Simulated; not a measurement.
input.yaml

```yaml
crystal:
  lattice:
    - [5.2915, 0.0, 0.0]
    - [0.0, 6.4043, 0.0]
    - [0.0, 0.0, 4.0118]
  atoms:
    - { symbol: Te, position: [0.2181, 0.3676, 0.0] }
    - { symbol: Te, position: [0.7819, 0.6324, 0.0] }
    - { symbol: Te, position: [0.7181, 0.1324, 0.5] }
    - { symbol: Te, position: [0.2819, 0.8676, 0.5] }
    - { symbol: Ru, position: [0.0, 0.0, 0.0] }
    - { symbol: Ru, position: [0.5, 0.5, 0.5] }
basis:
  ecutwfc: 420
kpoints:
  mp_grid: { grid: [8, 6, 10] }
hamiltonian:
  xc: lda
scf:
  occupations: { method: gaussian, width: 0.02 }
output:
  forces: true
  stress: true
  eigenvalues: true
  populations: true
```

Command:
```bash
dft run input.yaml --threads 1 --pin off --max-ram 2560MiB --backend cpu --events-out ev --progress --plain --runs-dir out
```

Method: DFT LDA, scalar-relativistic, plane waves, PAW.

Abridged output:

```
Pseudopotentials: kind: paw
Pseudopotential: Te, paw, valence charge 16, recommended cutoff 420 eV (normal)
Pseudopotential: Ru, paw, valence charge 16, recommended cutoff 420 eV (normal)
Functional definition: SPW92
Crystal: 6 atoms, lattice volume = 135.953 Å³
Basis set: ecut = 420 eV, 2665 PW (Γ)
Bands: 58, of which v1, the nominal top of the filled ones, is band 48 counted from 1 (47 counted from 0)
Symmetry: 8 space group operations
Space group: Pnnm (ITA 58), of the structure as read, at distance tolerance 5.1e-5 Å
k-points: 120 of 480
Initial density: superposition of atomic densities (neutral atoms: chi_scale 0, normalization atom), corrected by the library's trained network
Initial wavefunctions: pseudopotential atomic-orbital guess
Functional: x = slater, c = lda
SCF iter   1: F=—  HF=-38827.477304 eV  |F-HF|=—  |Δ(HF+E_count)|=         —  Δρ=8.57e-3  dr2=8.81e-2  ethr=1.77e-3  ⟨swp⟩=6.8  Hψ=26192  notcnv=0  defer=16
SCF iter   2: F=—  HF=-38827.463004 eV  |F-HF|=—  |Δ(HF+E_count)|=   1.43e-2  Δρ=4.00e-3  dr2=1.94e-2  ethr=9.17e-5  ⟨swp⟩=2.0  Hψ=10604  notcnv=0  defer=432
SCF iter   3: F=—  HF=-38827.459323 eV  |F-HF|=—  |Δ(HF+E_count)|=   3.68e-3  Δρ=5.60e-4  dr2=4.27e-4  ethr=2.02e-5  ⟨swp⟩=2.1  Hψ=8280  notcnv=0  defer=440
SCF iter   4: F=—  HF=-38827.459228 eV  |F-HF|=—  |Δ(HF+E_count)|=   9.51e-5  Δρ=9.07e-5  dr2=9.23e-6  ethr=4.45e-7  ⟨swp⟩=2.0  Hψ=9238  notcnv=0  defer=440
SCF iter   5: F=—  HF=-38827.459226 eV  |F-HF|=—  |Δ(HF+E_count)|=   2.32e-6  Δρ=1.95e-5  dr2=5.64e-7  ethr=9.61e-9  ⟨swp⟩=2.0  Hψ=12179  notcnv=0  defer=440
SCF iter   6: F=-38827.459225 eV  HF=-38827.459225 eV  |F-HF|=1.74e-8  |Δ(HF+E_count)|=   1.87e-7  Δρ=4.52e-6  dr2=3.31e-8  ethr=1.04e-10  ⟨swp⟩=10.7  Hψ=34133  notcnv=0
SCF 1 converged in 6 iterations: F = -38827.459225 eV  dr2 = 3.31e-8
SCF converged after 6 iterations
Free energy (F): -38827.459225 eV
Harris-Foulkes:  -38827.459225 eV  (|F-HF|=1.74e-8)
Internal energy: -38827.459225 eV  (E = F + TS)
E sigma→0 (E₀):  -38827.459225 eV
Fermi energy:    14.139525 eV
--- Per-component energies (eV) ---
  E_band       = -1141.402237
  E_kinetic    = 1766.830335
  E_local      = -7748.983471  (includes V_loc(G=0)·N_el)
  E_nonlocal   = -516.433309
  E_hartree    = 4123.759021
  E_xc         = -877.871515
  E_vxc        = -902.002183  (∫ρ·V_xc dr)
  E_paw        = -24728.692109  (= ΣΔE_a)
  E_vpaw       = -1988.320738  (= ΣTr[D̂ρ^β])
  E_aug_tail   = -0.001139  (compensation charges beyond the density's cutoff)
  E_ewald      = -10849.925054
  E_core_change = 3.858015  (= ΣΔE_core)
  E_smearing   =  0.000000  (= −TS)
--- Forces (eV/Å), atoms counted from 1 ---
  atom   1  Te     0.27193261    -0.11329349     0.00000000
  atom   2  Te    -0.27193261     0.11329349     0.00000000
  atom   3  Te     0.27193261     0.11329349     0.00000000
  atom   4  Te    -0.27193261    -0.11329349     0.00000000
  atom   5  Ru     0.00000000     0.00000000     0.00000000
  atom   6  Ru     0.00000000     0.00000000     0.00000000
--- Stress (GPa, compression-positive) ---
       -2.888961       0.000000       0.000000
        0.000000      -3.265055       0.000000
        0.000000       0.000000      -3.315393
  P = ⅓ Tr σ = -3.1565 GPa (-31.565 kbar)
--- Band table (eV; the first three rows and the last of 120) ---
  k-point 0: bands = ["-58.1788", "-58.1786", "-28.3569", "-28.3539", "-28.2780", "-28.2743", "-28.2597", "-28.2589", "-23.4620", "-23.4579", "-23.3920", "-23.3864", "-23.3738", "-23.3687", "-23.3640", "-23.3630", "-23.3585", "-23.3530", "-23.3456", "-23.3406", "-23.2819", "-23.2792", "-23.2775", "-23.2733", "-23.2638", "-23.2629", "-23.2602", "-23.2596", "-0.1604", "1.7024", "2.8626", "3.4301", "7.3506", "8.3357", "8.9001", "9.9420", "10.0266", "10.1200", "10.5331", "10.7167", "11.3617", "12.0409", "12.1698", "12.3533", "12.4060", "12.5617", "13.1024", "13.3311", "14.8937", "14.9935", "16.3769", "17.2224", "17.6383", "17.8892", "18.1661", "18.5064", "19.7405", "20.1302"]
  k-point 1: bands = ["-58.1787", "-58.1786", "-28.3568", "-28.3539", "-28.2782", "-28.2747", "-28.2597", "-28.2590", "-23.4615", "-23.4577", "-23.3919", "-23.3867", "-23.3743", "-23.3679", "-23.3640", "-23.3635", "-23.3587", "-23.3533", "-23.3451", "-23.3404", "-23.2814", "-23.2782", "-23.2772", "-23.2730", "-23.2650", "-23.2642", "-23.2599", "-23.2595", "-0.0883", "1.7152", "2.8805", "3.4167", "7.4506", "8.3741", "8.9599", "9.5539", "9.9355", "10.2418", "10.5266", "10.6985", "11.3713", "11.9958", "12.0374", "12.2372", "12.2956", "12.3756", "13.2290", "13.5580", "14.9647", "15.0624", "16.3167", "16.9823", "17.0206", "17.6351", "18.4692", "18.7895", "19.2833", "20.5990"]
  k-point 2: bands = ["-58.1787", "-58.1786", "-28.3565", "-28.3540", "-28.2788", "-28.2758", "-28.2599", "-28.2593", "-23.4604", "-23.4573", "-23.3919", "-23.3873", "-23.3751", "-23.3664", "-23.3654", "-23.3637", "-23.3590", "-23.3543", "-23.3439", "-23.3400", "-23.2802", "-23.2767", "-23.2757", "-23.2721", "-23.2680", "-23.2674", "-23.2593", "-23.2592", "0.1204", "1.7311", "2.9301", "3.3782", "7.7425", "8.4396", "9.1126", "9.1932", "9.5444", "9.9430", "10.4226", "11.1217", "11.1404", "11.3555", "11.9949", "12.1350", "12.2944", "12.3877", "13.3802", "13.6145", "15.0771", "15.2292", "15.6985", "16.6119", "16.6270", "16.9218", "18.5369", "19.0938", "19.6686", "20.8529"]
  k-point 119: bands = ["-58.1785", "-58.1785", "-28.3550", "-28.3550", "-28.2795", "-28.2795", "-28.2603", "-28.2603", "-23.4570", "-23.4570", "-23.3937", "-23.3937", "-23.3694", "-23.3694", "-23.3611", "-23.3611", "-23.3588", "-23.3588", "-23.3432", "-23.3432", "-23.2785", "-23.2785", "-23.2712", "-23.2712", "-23.2664", "-23.2664", "-23.2620", "-23.2620", "1.6312", "1.6312", "2.6741", "2.6741", "7.8986", "7.8986", "7.9474", "7.9474", "10.1395", "10.1395", "10.7808", "10.7808", "11.8613", "11.8613", "11.9131", "11.9131", "12.7586", "12.7586", "12.9883", "12.9883", "15.0201", "15.0201", "15.9533", "15.9533", "16.4311", "16.4311", "19.2456", "19.2456", "19.2874", "19.2874"]
--- Löwdin populations: 6 sites ---
  site symbol q [e]
     0     Te     15.7618
     1     Te     15.7618
     2     Te     15.7618
     3     Te     15.7618
     4     Ru     16.2374
     5     Ru     16.2374
  spilling = 0.004979 (of n_electrons = 96.000000)
```

The calculation finished and met its thresholds.

The run took 70 s on 1 thread of Arm Neoverse V1, on a shared host, peak memory 0.78 GiB.